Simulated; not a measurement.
## TiO₂: the gap under strain, fitted and tested

Plane-wave DFT, PBE+U, scalar-relativistic PAW potentials, cutoff 420 eV, no spin-orbit coupling; no spin polarisation. U_eff = 4.0 eV on Ti. TiO₂ in space group I4_1/amd. Strain along c alone; the other axes held, atoms relaxed (conventional cell); Kohn–Sham gaps sought over the whole zone.

| strain (%) | space group | gap (eV) |
| --- | --- | --- |
| -4.5 | I4_1/amd | 2.524 |
| -3.0 | I4_1/amd | 2.562 |
| -1.5 | I4_1/amd | 2.594 |
| +0.0 | I4_1/amd | 2.620 |
| +1.5 | I4_1/amd | 2.643 |
| +3.0 | I4_1/amd | ? |
| +4.5 | I4_1/amd | 2.664 |

Problem. Fit the given gaps and predict the missing one.

Solution. Next to zero the slopes are +17 meV per % on the compressed side and +15 on the stretched side. No break shows at zero, so all given rows go into a parabola: E_g = 2.621 +0.0156 ε -0.00133 ε² eV (ε in %; scatter 1 meV). At +3.0 % this gives 2.656 eV; the run gave 2.657 eV, 1 meV away. The fit holds.

Cost: about 8.9 core-minutes for the runs cited, on Intel Xeon Platinum 8259CL (Skylake/Cascade Lake) (shared hosts).